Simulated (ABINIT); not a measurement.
Crystal: TaRu.

```xyz
2
Lattice="1.6541 -2.3416 0.0000 1.6541 2.3416 0.0000 0.0000 0.0000 4.1624" Properties=species:S:1:pos:R:3 pbc="T T T"
Ta    1.6541    0.0000    2.0812
Ru    0.0000    0.0000    0.0000
```

The cell comes from a database or a generator and needn't be the stable form of this composition.

Base run:

- Program: ABINIT 10.8.3 (patched build)
- Functional: PBEsol
- Potentials or basis: JTH PAW PBE v2.0
- Cutoff: 626 eV
- k mesh: 10 × 10 × 7
- Occupations: fermi-dirac, width 0.05 eV
- Spin: no spin polarisation

Its results: band gap on the k mesh none (metal or under the smearing width); pressure -8.7 GPa.

Q: After a change of settings the same cell gave: band gap on the k mesh none (metal or under the smearing width); pressure -7.3 GPa. Which change was it?
A. functional from PBEsol to WC
B. functional from PBEsol to LDA
C. functional from PBEsol to SCAN
D. functional from PBEsol to revPBE

A: A.

Caveats: the PAW data sets were made with another functional, which shifts forces and pressure a little.

Time and hardware: 11 timed runs behind this (inputs of 2 atoms) took 1.7 to 6.7 min of wall time each (median 1.8 min), on one thread of Arm Neoverse V1. For example: LDA single point, 1.7 min; SCAN single point, 6.7 min. Each time covers all that its run computed. The hosts were shared with other jobs, which can slow a run.
